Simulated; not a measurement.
Set up this calculation, as the native input.

```yaml
Task: band structure
Functional: r2SCAN
Potentials_or_basis: built-in PAW
Cutoff: "500 eV (not typed: the program's choice for these potentials)"
k_mesh: 9 × 9 × 5
Occupations: fermi-dirac, width 0.05 eV
Spin: no spin polarisation
Path: "[[\"G\", \"Y\", \"F\", \"L\", \"I\"], [\"I1\", \"Z\", \"F1\"], [\"Y\", \"X1\"], [\"X\", \"G\", \"N\"], [\"M\", \"G\"]]"
Points_for_each_segment_of_the_path: 14
```

Crystal: CuO.

```
CELL_PARAMETERS angstrom
2.87950 0.00000 0.00000
0.03907 2.87928 0.00000
0.01750 0.01724 5.17634
ATOMIC_POSITIONS crystal
Cu 0.00000 0.50000 0.00000
Cu 0.50000 0.00000 0.50000
O 0.99842 0.00167 0.74989
O 0.00158 0.99833 0.25011
```

The cell comes from a database or a generator and needn't be the stable form of this composition.

The input as run:

input.yaml

```yaml
crystal:
  lattice:
    - [2.8795009639, 0.0, 0.0]
    - [0.039072758, 2.8792794796, 0.0]
    - [0.0174953863, 0.0172449008, 5.1763391994]
  atoms:
    - { symbol: Cu, position: [0.0, 0.5, 0.0] }
    - { symbol: Cu, position: [0.5, 0.0, 0.5] }
    - { symbol: O, position: [0.99842397, 0.00167178, 0.7498871] }
    - { symbol: O, position: [0.00157603, 0.99832822, 0.2501129] }
hamiltonian:
  xc: r2scan
  pseudopotentials: { kind: paw }
kpoints:
  mp_grid: { grid: [9, 9, 5] }
  band_path:
    path:
      - [[0.0, 0.0, 0.0], [0.5, 0.5, 0.0], [0.5009280546, 0.5009280546, 0.4940215567], [0.5, 0.5, 0.5], [0.5075950467, 0.4924049533, 0.5]]
      - [[0.4924049533, -0.4924049533, 0.5], [0.0, 0.0, 0.5], [0.4990719454, 0.4990719454, 0.5059784433]]
      - [[0.5, 0.5, 0.0], [0.5066808622, 0.4933191378, 0.0]]
      - [[0.4933191378, -0.4933191378, 0.0], [0.0, 0.0, 0.0], [0.5, 0.0, 0.0]]
      - [[0.5, 0.0, 0.5], [0.0, 0.0, 0.0]]
    npoints: 14
scf:
  occupations: { method: fermi_dirac, width: 0.05 }
  n_extra_bands: 10
output:
  forces: true
  stress: true
  eigenvalues: true
  fatbands: false
  write_density: true
  write_potential: true
  elf: true
  volumetric_format: npy
```

Potentials or basis: built-in PAW.

Run with:

```bash
$ dft run input.yaml --threads 2 --pin off --max-ram 5632MiB --backend cpu --events-out ev --progress --plain --runs-dir out
```

It gave:

```
Pressure               : -0.7 GPa
Largest force          : 0.012 eV/Å
Band gap on the k mesh : none (metal or under the smearing width)
```

Caveat: the run has no spin polarisation; semilocal functionals often make such compounds metallic where correlation or magnetic order opens a gap, which also shifts bond lengths; the PAW data sets come from PBE, with cores solved anew for the run's functional, which leaves a small shift of forces and pressure.

Wall time 25 s on 2 threads of Arm Neoverse V2, with other jobs on the host, peak memory 0.62 GiB.
